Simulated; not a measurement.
All numbers below come from an electronic-structure code, DFT PBE, scalar-relativistic, plane waves, PAW.

Plane waves to 420 eV, a k mesh through Γ of 6×6×4 on the computed 6-atom cell and Gaussian smearing (0.02 eV); no spin polarisation.

Structure with the computed forces (eV/Å) in the last three columns:

```xyz
6
Lattice="3.0365 -4.0113 -0.0429 3.0365 4.0113 -0.0429 -0.0888 0.0000 7.0590" Properties=species:S:1:pos:R:3:forces:R:3 pbc="T T T" pressure_GPa=-2.36
K     3.0143   -0.9833    1.7218    0.0000   -0.0510    0.0000
K     2.9699    0.9833    5.2513    0.0000    0.0510    0.0000
S     3.0143    2.3032    1.7218    0.0000    1.5040    0.0000
S     2.9699   -2.3032    5.2513    0.0000   -1.5040    0.0000
Au    0.0000    0.0000    0.0000    0.0000    0.0000    0.0000
Au   -0.0444    0.0000    3.5295    0.0000    0.0000    0.0000
```

Stress tensor (GPa, compression positive):

```
 2.08  0.00  0.22
 0.00 -4.37  0.00
 0.22  0.00 -4.79
```

Spin–orbit coupling is left out, which can shift energies with elements as heavy as these.

Run time: the PBE single point behind this (6 atoms in its input) took 18 s of wall time on one thread (processor not recorded). The program was a development build.
